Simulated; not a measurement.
**NbRu: rigid cleavage**

Level of theory: DFT PBE, scalar-relativistic, plane waves, PAW. The runs took a 420 eV cutoff, a Γ-centred 15×15×6 mesh and Gaussian smearing (0.15 eV). No spin polarisation. Energies are free energies at this smearing, counted from the undisturbed cell; pressure is positive in compression.

Zero of the scan (relaxed at this level; with this scan's settings it stands at 0.1 GPa; it needn't be the usual structure):

```xyz
12
Lattice="-3.1733 3.1733 0.0000 -3.1733 0.0000 3.1733 6.3466 6.3466 6.3466" Properties=species:S:1:pos:R:3 pbc="T T T"
Nb   -0.7933    5.5533    5.5533
Nb    2.3800    2.3800    2.3800
Nb    2.3800    5.5533    5.5533
Nb   -3.9666    2.3800    2.3800
Nb    5.5533    5.5533    5.5533
Nb   -0.7933    2.3800    2.3800
Ru   -2.3800    3.9666    3.9666
Ru    0.7933    0.7933    0.7933
Ru    0.7933    3.9666    3.9666
Ru    0.7933    7.1400    7.1400
Ru    3.9666    3.9666    3.9666
Ru    3.9666    7.1400    7.1400
```

The cut lies on the cell's a–b face, a (1 1 1) plane (indices in the standard cell, whose axes needn't be the Cartesian ones shown) of area 17.44 Å², between layers 0.92 Å apart. Vector c is lengthened by d along the normal with the atoms' Cartesian places fixed: one unrelaxed cut a cell. The cell is metallic on the mesh throughout.

```
d (Å) energy (J/m²) traction dE/dd (GPa)
 0.00           0.00                   0.0
 0.50           0.70                  23.4
 1.00           2.00                  26.1
 3.00           4.74                   5.1
```

Cost: 4 runs of about 23 core-minutes in all, on Arm Neoverse V1 (shared hosts).